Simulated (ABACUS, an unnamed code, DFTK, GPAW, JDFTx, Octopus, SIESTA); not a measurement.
## SnSeS: 7 runs at one level of theory

```xyz
3
Lattice="3.7602 0.0000 0.0000 -1.8801 3.2564 0.0000 0.0000 0.0000 6.3640" Properties=species:S:1:pos:R:3 pbc="T T T"
Sn    0.0000    2.1710    0.0487
Se    0.0000    0.0000    4.8221
S     1.8801    1.0855    1.4933
```

The cell comes from a database or a generator and needn't be the stable form of this composition.

Alike in all runs: task single point; functional PBEsol; k mesh 8 × 8 × 4; occupations fermi-dirac, width 0.05 eV; no spin polarisation; no spin-orbit coupling. Pressure is positive in compression and, in plane waves, holds the error of the finite cutoff.

| program and potentials | plane-wave cutoff (eV) | notes | pressure (GPa) | largest force (eV/Å) |
| --- | --- | --- | --- | --- |
| JDFTx, PseudoDojo-SR-PBEsol-0.4.1-standard with smoothed tails | 1170 | 12 valence electrons an atom on average | -0.50 | 0.081 |
| SIESTA, files PseudoDojo sr-pbesol-0.4.1-standard, DZP (energy shift 0.003 Ry; two zetas on semicore shells) | - | atomic basis; 12 valence electrons an atom on average | 0.95 | 0.548 |
| Octopus, pseudodojo_pbesol (PseudoDojo 0.4, PBEsol) | - | 12 valence electrons an atom on average | - | 0.077 |
| unnamed code, all-electron LAPW, scalar-relativistic | - | - | -0.72 | 0.049 |
| ABACUS, PseudoDojo NC SR 0.4.1 PBEsol standard, plane waves | 1184 | 12 valence electrons an atom on average | -0.51 | 0.082 |
| GPAW, PAW data sets generated for this functional | 600 | 8.67 valence electrons an atom on average | -0.93 | 0.027 |
| DFTK, PseudoDojo SR PBEsol 0.4.1 standard (PBEsol) | 1170 | 12 valence electrons an atom on average | -0.50 | 0.081 |

Force on atom 3 (S), eV/Å:

```
                                                                                      program and potentials      x      y      z
                                              JDFTx, PseudoDojo-SR-PBEsol-0.4.1-standard with smoothed tails  0.000  0.000  0.081
SIESTA, files PseudoDojo sr-pbesol-0.4.1-standard, DZP (energy shift 0.003 Ry; two zetas on semicore shells)  0.000  0.000  0.296
                                                         Octopus, pseudodojo_pbesol (PseudoDojo 0.4, PBEsol)  0.000  0.000  0.072
                                                             unnamed, all-electron LAPW, scalar-relativistic  0.000  0.000  0.049
                                                 ABACUS, PseudoDojo NC SR 0.4.1 PBEsol standard, plane waves  0.000  0.000  0.082
                                                           GPAW, PAW data sets generated for this functional  0.000  0.000  0.027
                                                          DFTK, PseudoDojo SR PBEsol 0.4.1 standard (PBEsol)  0.000  0.000  0.081
```

The pressure spans -0.93 (GPAW, PAW data sets generated for this functional) to 0.95 GPa (SIESTA, files PseudoDojo sr-pbesol-0.4.1-standard, DZP (energy shift 0.003 Ry; two zetas on semicore shells)), with all-electron results at -0.72. Rows in atomic bases carry the error of their basis and grid, which can be large.

The functional is the same throughout but for its coding, so the spread measures potentials, basis and numerics; runs on potential files found faulty are left out.

Wall time with 3 atoms in the input: PBEsol single point in the unnamed code, 22 s on 2 threads. Time covers all that its run computed. The hosts were shared, and the unnamed code was a development build.
